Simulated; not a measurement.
# PNO under changes of volume

One of the cells (12.527 Å³/atom); the others are scaled copies at fixed shape and fractional positions:

```
CELL_PARAMETERS angstrom
3.27800 -3.28611 0.00000
3.27800 3.28611 0.00000
-3.02855 0.00000 3.48887
ATOMIC_POSITIONS crystal
P 0.26959 0.98969 0.49983
P 0.98969 0.26959 0.99983
O 0.11691 0.99922 0.74980
O 0.99922 0.11691 0.24980
N 0.25714 0.61746 0.25037
N 0.61746 0.25714 0.75037
```

The cell comes from a database or a generator and needn't be the stable form of this composition.

```yaml
Program: an electronic-structure code
Functional: PBE
Potentials_or_basis: built-in PAW
Cutoff: "420 eV (not typed: the program's choice for these potentials)"
k_mesh: 7 × 7 × 8
Occupations: fermi-dirac, width 0.05 eV
Spin: no spin polarisation
```

| volume (Å³/atom) | energy over the lowest point (meV/atom) | pressure (GPa) | gap on the mesh (eV) | largest force (eV/Å) |
| --- | --- | --- | --- | --- |
| 11.776 | 82.48 | 23.3 | 5.43 | 1.638 |
| 12.026 | 50.57 | 17.6 | 5.36 | 1.228 |
| 12.277 | 27.18 | 12.4 | 5.30 | 0.853 |
| 12.527 | 11.44 | 7.8 | 5.24 | 0.511 |
| 12.778 | ? | ? | ? | ? |
| 13.028 | 0.00 | -0.2 | 5.11 | 0.164 |
| 13.279 | 2.93 | -3.5 | 5.05 | 0.344 |

Problem. What does the run at 12.778 Å³/atom give?

Solution. Energy over the lowest point 2.62 meV/atom; pressure 3.6 GPa; gap on the mesh 5.17 eV; largest force 0.263 eV/Å.

Worked out: A Birch-Murnaghan fit of order 3 (a polynomial in V^(-2/3)) to the other rows has its minimum at 13.02 Å³/atom with B0 = V·E''(V) = 186 GPa and B' = 4.5 at fixed shape and positions, which overstates the stiffness. It gives 2.62 meV/atom at 12.778 Å³/atom, against the run's 2.62, and -dE/dV = 3.6 GPa, against 3.6. A straight line through the other rows of the gap, of slope -3.15 eV per unit of ln V, gives 5.17 eV, against the run's 5.17.

Energies are extrapolated to zero smearing.

Caveats: odd divisions of the mesh miss points on the zone boundary, where band edges often lie, so the gap on the mesh can be too wide; forces of over 1 eV/Å show positions far from the minimum, so gaps and moduli don't describe the material at rest (some runs).

A mesh can miss the band edges.

Time and hardware: 7 timed runs behind this (PBE single point; inputs of 6 atoms) took 11 to 17 s of wall time each (median 12 s), on 2 threads of Arm Neoverse V1. Launch command: `dft run input.yaml --threads 2 --pin off --max-ram 5120MiB --backend cpu --events-out ev --progress --plain --runs-dir out`. The hosts were shared, and the program was a development build.
